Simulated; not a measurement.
**Te2Rh under strain**

These are results of an electronic-structure code, DFT PBEsol, scalar-relativistic, plane waves, PAW, not measurements. (420 eV cutoff, 12×12×8 k-mesh, Gaussian smearing of 0.10 eV, no spin polarisation)

The relaxed crystal:

```
Te Rh
1.0
     3.91306    0.00000    0.00000
    -1.95653    3.38881    0.00000
     0.00000    0.00000    5.29240
Te Rh
2 1
Direct
  0.33333 0.66667 0.25621
  0.66667 0.33333 0.74379
  0.00000 0.00000 0.00000
```

Deformation: uniaxial strain along c, with the lengths of a and b and the atoms relaxed and the angles held, all within the symmetry that the strain leaves. Energies are extrapolated to zero smearing. Stress is positive in compression, on the Cartesian axes of the cell above.

A cell with an odd number of electrons and no spin polarisation is a metal by construction and may be lower with spin.

```csv
strain (%),ΔE (meV/atom),a (Å),b (Å),c (Å),σxx (GPa),σyy (GPa),σzz (GPa)
-4.0,6.7,3.956,3.956,5.081,0.00,0.00,2.36
-2.0,1.6,3.933,3.933,5.187,-0.01,-0.01,1.14
+0.0,0.0,3.913,3.913,5.292,0.00,0.00,0.00
+2.0,1.4,3.895,3.895,5.398,-0.01,-0.01,-0.93
```

Wall-clock times with 3 atoms in the input, where recorded: PBEsol single point, 14 s; PBEsol cell relaxation (3 runs), 2 to 2.3 min each. They ran on one thread (processor not recorded). Each time covers all that its run computed. The program was a development build.
